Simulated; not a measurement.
This input for NaFeAs was spoiled on purpose:

```yaml
crystal:
  lattice:
    - [3.9502996801, 0.0, 0.0]
    - [0.0, 3.9502996801, 0.0]
    - [0.0, 0.0, 6.9934455266]
  atoms:
    - { symbol: As, position: [0.5, 0.0, 0.1926386968] }
    - { symbol: As, position: [0.0, 0.5, 0.8073613032] }
    - { symbol: Fe, position: [0.0, 0.0, 0.0], spin: 2.5 }
    - { symbol: Fe, position: [0.5, 0.5, 0.0], spin: -2.5 }
    - { symbol: Na, position: [0.0, 0.5, 0.3489617471] }
    - { symbol: Na, position: [0.5, 0.0, 0.6510382529] }
basis:
  ecutwfc: 420
  ecutrho_ratio: 4
kpoints:
  mp_grid: { grid: [8, 8, 4] }
hamiltonian:
  xc: pbe
  hubbard: { sites: [{ species: Fe, l: f, u_eff: 30.0 }] }
scf:
  occupations: { method: gaussian, width: 0.05 }
  max_iter: 100
output:
  forces: true
  stress: true
magnetization:
  spin_polarized: true
```

Launched as:
```sh
dft run input.yaml --threads 4 --pin off --max-ram 7168MiB --backend cpu --events-out ev --progress --plain --runs-dir out
```

Q: What is wrong with it?

A: A U on a shell that isn't there. Against the sound input: hamiltonian.hubbard: {"sites": [{"species": "Fe", "l": "f", "u_eff": 30.0}]} (the cap on iterations is only a precaution).

What the program printed:

```
Error: inconsistent input (hamiltonian.hubbard.sites[].l, hamiltonian.hubbard.sites[].shell): the file of Fe doesn't list 4f, and it can't be added: PBE doesn't bind the shell 4f of the free atom, whose level lies at +1.09 eV. Type an atom or ion with it (hamiltonian.pseudopotentials.projection_atoms), take another file or name another shell
```

The input was refused before any iteration. It ran for 0.1 s on 4 threads of Arm Neoverse V2, with other jobs on the host, peak memory 0.086 GiB. The run before the change (PBE, 420 eV, 8×8×4 mesh) gave:

| run | P (GPa) | gap on the mesh (eV) | cell moment (μB) | largest force component (eV/Å) |
| --- | --- | --- | --- | --- |
| sound | 0.0 | metal | 0.00 | 0.001 |

The two runs also differ in their start: the sound one had the moments 0.00, 0.00, 1.94, -1.94, 0.00, 0.00 μB typed, and went on from the state of an earlier run.

The chain of runs began from a structure of the Materials Project database, expanded in volume; all values here are this work's own. Such entries can be computed or ordered models and not known phases.

Of that run: The run wasn't fully tested for a lower electronic state.
